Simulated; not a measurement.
# What holds solid C6H6S6 together

These are results of an electronic-structure code, DFT PBE+D3(BJ), scalar-relativistic, plane waves, PAW, not measurements.

Cutoff 420 eV; k points 4×4×4 on the computed 36-atom cell (Γ-centred); Gaussian smearing, width 0.02 eV; no spin polarisation.

Relaxed primitive cell: a = 8.03 Å, b = 6.01 Å, c = 10.03 Å, α = 90.00°, β = 101.19°, γ = 90.00°.

The relaxed cell holds 2 C6H6S6 at 237.6 Å³ each. Per molecule the crystal lies 1.4414 eV below the molecule frozen in its crystal shape, and that shape lies 0.0235 eV above the relaxed free molecule.

Q: Put the lattice energy together, estimate the enthalpy of sublimation and the cohesive energy density, and say what binds the crystal.

A: E_latt = −1.4414 + 0.0235 = -1.4179 eV = -136.8 kJ/mol: the molecule pays 1.6 % of its binding as strain. For rigid molecules with classical lattice modes the gas has 3 RT of translation and rotation plus RT of pV, the crystal 6 RT in its lattice modes, so ΔH_sub ≈ −E_latt − 2RT = 136.8 − 5.0 = 131.8 kJ/mol at 298 K (a solid that melts lower is measured colder, with a smaller RT term). The cohesive energy density is −E_latt per molar volume, 136.8 kJ/mol / 143.1 cm³/mol = 956 MPa, and its root, 31 MPa^½, is the solid's counterpart of a solubility parameter (the liquid's is smaller). The D3 term adds -1.491 eV between molecules, 103 % of the binding at this geometry: the functional alone binds little or not at all here. The share depends on the functional that the correction is paired with. The Kohn–Sham gap is 2.80 eV in the free molecule, 2.66 eV in the molecule frozen in its crystal shape and 2.23 eV on the crystal's mesh. The change of shape alone narrows it by 0.14 eV. From the frozen molecule to the crystal it shows a narrowing, by band width and the neighbours' field; the polarisation that lowers true ionisation gaps in solids isn't in these levels.

Quantum lattice modes, thermal expansion and changes of the internal vibrations are left out, each worth up to a few kJ/mol.

Cost: 3 runs of about 19 core-minutes in all, on Arm Neoverse V1 (shared hosts).